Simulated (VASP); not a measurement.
# CdO: restarted molecular dynamics, 2 variants

CdO, Fm-3m (no. 225), 8 atoms in the cell. PBE, molecular dynamics; PAW potentials Cd, O (PBE set).

| Restart from | Temperature at the end (K) | The same without a restart (K) | Potential energy at the end (eV/atom) | The same without a restart (eV/atom) | Electronic steps in the first step after the restart | Time (s) |
|---|---|---|---|---|---|---|
| CONTCAR with velocities, WAVECAR read | 538.0 | 538.0 | -3.72749 | -3.72749 | 4 | 165 |
| CONTCAR with velocities, no WAVECAR | 538.0 | 538.0 | -3.72749 | -3.72749 | 15 | 159 |

Limits: 60 fs of 8 atoms are too short for converged averages; the cell is only 4.7 Å across, so each atom moves in step with near copies of itself.

## Input of the first row

INCAR.step1:
```
  GGA = PE
  PREC = Normal
  ENCUT = 400
  EDIFF = 1E-6
  NELMIN = 4
  NELM = 60
  ALGO = Normal
  LREAL = Auto
  LASPH = True
  ISMEAR = 0
  SIGMA = 0.05
  ISYM = 0
  LWAVE = True
  LCHARG = False
  IBRION = 0
  NSW = 30
  POTIM = 1.0
  TEBEG = 1000
  ISIF = 2
  RANDOM_SEED = 7452 0 0
  MDALGO = 2
  SMASS = 0
  KPAR = 2
```

INCAR.step2, as INCAR.step1 but for:
```
- LWAVE = True
+ LWAVE = False
```

KPOINTS:
```
k-points
0
Monkhorst-Pack
  2 2 2
```

POSCAR.step1:
```
CdO
1.0
    4.6990000000      0.0000000000      0.0000000000
    0.0000000000      4.6990000000      0.0000000000
    0.0000000000      0.0000000000      4.6990000000
Cd O
4 4
Direct
    0.0000000000      0.0000000000      0.0000000000
    0.0000000000      0.5000000000      0.5000000000
    0.5000000000      0.0000000000      0.5000000000
    0.5000000000      0.5000000000      0.0000000000
    0.5000000000      0.0000000000      0.0000000000
    0.5000000000      0.5000000000      0.5000000000
    0.0000000000      0.0000000000      0.5000000000
    0.0000000000      0.5000000000      0.0000000000
```

Commands (each step's output is kept before the next begins):
```
cat potpaw_PBE.64/Cd/POTCAR potpaw_PBE.64/O/POTCAR > POTCAR
cp INCAR.step1 INCAR
cp POSCAR.step1 POSCAR
mpirun -np 2 vasp_std > vasp.out
cp CONTCAR POSCAR
cp INCAR.step2 INCAR
mpirun -np 2 vasp_std > vasp.out
```

Changes of the last row against the first:
```
(step 1)
- LWAVE = True
+ LWAVE = False
```

VASP 6.6.1 took 165 s on 2 cores (AMD EPYC 7R13 (Zen 3)), a shared host.
